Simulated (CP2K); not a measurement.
The system is SiF4.

```
CELL_PARAMETERS angstrom
4.65612 0.00000 0.00000
-1.48099 4.42934 0.00000
-1.59299 -2.15948 3.78783
ATOMIC_POSITIONS crystal
Si 0.01900 0.00634 0.97946
F 0.32750 0.34149 0.32796
F 0.64654 0.99518 0.99543
F 0.99511 0.94608 0.63028
F 0.01185 0.71091 0.06687
```

The cell isn't the ideal one: all atoms moved at random.

Program: CP2K 2026.2. Alike in all runs: task atomic charges; potentials or basis POTENTIAL_UZH Si GTH-PBE-q4, F GTH-PBE-q7; DZVP-MOLOPT-PBE-GTH basis; no spin polarisation; cell all atoms moved at random; k mesh 7 × 7 × 7; smearing fermi-dirac 0.05 eV.

Task: Order these runs on this cell by their pressure, lowest first.
A. level vdW-DF2; cutoff of the non-local correlation (Ry) 300
B. level r2SCAN
C. level HLE16

Result: C (-10.0 GPa), B (-1.1 GPa), A (1.4 GPa).

Caveats: the potentials were made for another functional, which shifts forces and pressure; the basis of atomic orbitals isn't converged, which shifts pressures, moduli and gaps; the potentials were made for a functional far from this one (some runs).

Runs at the PBE level aren't shown here.

Run times: 3 timed runs behind this (inputs of 5 atoms) took 38 to 59 s of wall time each, on 2 MPI ranks of Arm Neoverse V1. Launch command: `OMP_NUM_THREADS=1 mpirun -n 2 cp2k.psmp -i sif4_charges.inp -o sif4_charges.out`. The hosts were shared, so the times are rough.
